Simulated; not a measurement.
**YN under changes of volume**

One of the cells (18.567 Å³/atom); the others are scaled copies at fixed shape and fractional positions:

```xyz
2
Lattice="0.0000 2.6480 2.6480 2.6480 0.0000 2.6480 2.6480 2.6480 0.0000" Properties=species:S:1:pos:R:3 pbc="T T T"
Y     0.0000    0.0000    0.0000
N     1.3240    1.3240    1.3240
```

The cell comes from a database or a generator and needn't be the stable form of this composition.

| Item | Value |
| --- | --- |
| Program | unnamed code |
| Functional | PBE |
| Potentials or basis | built-in PAW |
| Cutoff | 420 eV (not typed: the program's choice for these potentials) |
| k mesh | 9 × 9 × 9 |
| Occupations | fermi-dirac, width 0.05 eV |
| Spin | no spin polarisation |

| volume (Å³/atom) | energy over the lowest point (meV/atom) | pressure (GPa) | gap on the mesh (eV) |
| --- | --- | --- | --- |
| 17.453 | 17.40 | 6.5 | 2.26 |
| 17.825 | 5.68 | 3.7 | 2.20 |
| 18.196 | 0.10 | 1.2 | 2.15 |
| 18.567 | 0.00 | -1.1 | 2.10 |
| 18.939 | ? | ? | ? |
| 19.310 | 14.39 | -5.0 | 1.99 |
| 19.681 | 27.96 | -6.7 | 1.95 |

What does the run at 18.939 Å³/atom give?

Energy over the lowest point 4.90 meV/atom; pressure -3.1 GPa; gap on the mesh 2.05 eV.

Worked out: A Birch-Murnaghan fit of order 3 (a polynomial in V^(-2/3)) to the other rows has its minimum at 18.39 Å³/atom with B0 = V·E''(V) = 112 GPa and B' = 3.8. It gives 4.93 meV/atom at 18.939 Å³/atom, against the run's 4.90, and -dE/dV = -3.1 GPa, against -3.1. A straight line through the other rows of the gap, of slope -2.59 eV per unit of ln V, gives 2.05 eV, against the run's 2.05.

Energies are extrapolated to zero smearing.

Caveats: odd divisions of the mesh miss points on the zone boundary, where band edges often lie, so the gap on the mesh can be too wide.

A mesh can miss the band edges. Spin-orbit coupling on Y is left out.

Timing: 7 timed runs behind this (PBE single point; inputs of 2 atoms) took 2.2 to 3.2 s of wall time each (median 2.6 s), on 2 threads of AMD EPYC (Zen 3). Launch command: `dft run input.yaml --threads 2 --pin off --max-ram 5120MiB --backend cpu --events-out ev --progress --plain --runs-dir out`. The hosts were shared, so the times are rough. The program was a development build.
